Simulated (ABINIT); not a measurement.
## TaN in ABINIT: the effect of functional

TaN:

```xyz
2
Lattice="0.0000 2.2113 2.2113 2.2113 0.0000 2.2113 2.2113 2.2113 0.0000" Properties=species:S:1:pos:R:3 pbc="T T T"
Ta    2.2113    2.2113    2.2113
N     0.0000    0.0000    0.0000
```

The cell comes from a database or a generator and needn't be the stable form of this composition.

Alike in all runs:

```yaml
Program: ABINIT 10.8.3 (patched build)
Task: single point
Potentials_or_basis: JTH PAW PBE v2.0
Cutoff: 844 eV
k_mesh: 10 × 10 × 10
Occupations: fermi-dirac, width 0.05 eV
Spin: no spin polarisation
```

| functional | pressure (GPa) |
| --- | --- |
| LDA | -16.8 |
| PBEsol | -10.5 |
| RPBE | 2.9 |
| BLYP | 10.0 |
| AM05 | -12.3 |
| r2SCAN | ? |
| SCAN | -8.1 |
| revPBE | 1.7 |
| PW91 | -1.5 |
| WC | -9.0 |

Problem. What does the run with functional r2SCAN give?

Solution. Pressure -3.9 GPa.

Caveats: the PAW data sets were made with another functional, which shifts forces and pressure a little.

Runs at the PBE level aren't shown here.

Run times: 10 timed runs behind this (inputs of 2 atoms) needed 32 s to 2.4 min of wall time each (median 37 s), on one thread of Arm Neoverse V2. For example: WC single point, 32 s; r2SCAN single point, 2.4 min. Each time covers all that its run computed. The hosts were shared, so the times are rough.
